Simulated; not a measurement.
**Two states of GdNi5**

```
Gd Ni
1.0
     4.83923    0.00000    0.00000
    -2.41962    4.19090    0.00000
     0.00000    0.00000    3.92077
Gd Ni
1 5
Cartesian
  0.0000 0.0000 0.0000
  2.4196 0.0000 1.9604
  1.2098 2.0954 1.9604
  -1.2098 2.0954 1.9604
  -0.0002 2.7941 0.0000
  2.4194 1.3968 0.0000
```

Method: PBE; PAW, plane waves to 420 eV, 4×4×5 Γ-centred mesh, fermi-dirac occupations (width 0.1 eV), atoms fixed.

State A: no moments (no spin polarisation). State B: Gd1 down (collinear spin).

Task: Which state is lower, and how do they differ?

Result: State B is lower by 1285.2 meV an atom at zero smearing; in free energy at this smearing B lies -1215.9 meV an atom from A.

| state | free energy (meV/atom) | largest moment in a small sphere (μB) | net moment (μB/cell) | gap on mesh (eV) | pressure (GPa) | largest force (eV/Å) |
| --- | --- | --- | --- | --- | --- | --- |
| A | 1215.9 | 0.00 | 0.00 | metal | 4.8 | 0.00 |
| B | 0.0 | 6.93 | 6.42 | metal | 6.1 | 0.00 |

Origin: a database entry at a rescaled volume. Caveats: the k mesh is coarse if the cell is a metal; f shells without a U or exact exchange are poorly placed; open f shell without moments.

Run times: of two timed runs behind this (inputs of 6 atoms), the shorter needed 47 s of wall time and the longer 1.7 min, on one thread (processor not recorded). The program was a development build.
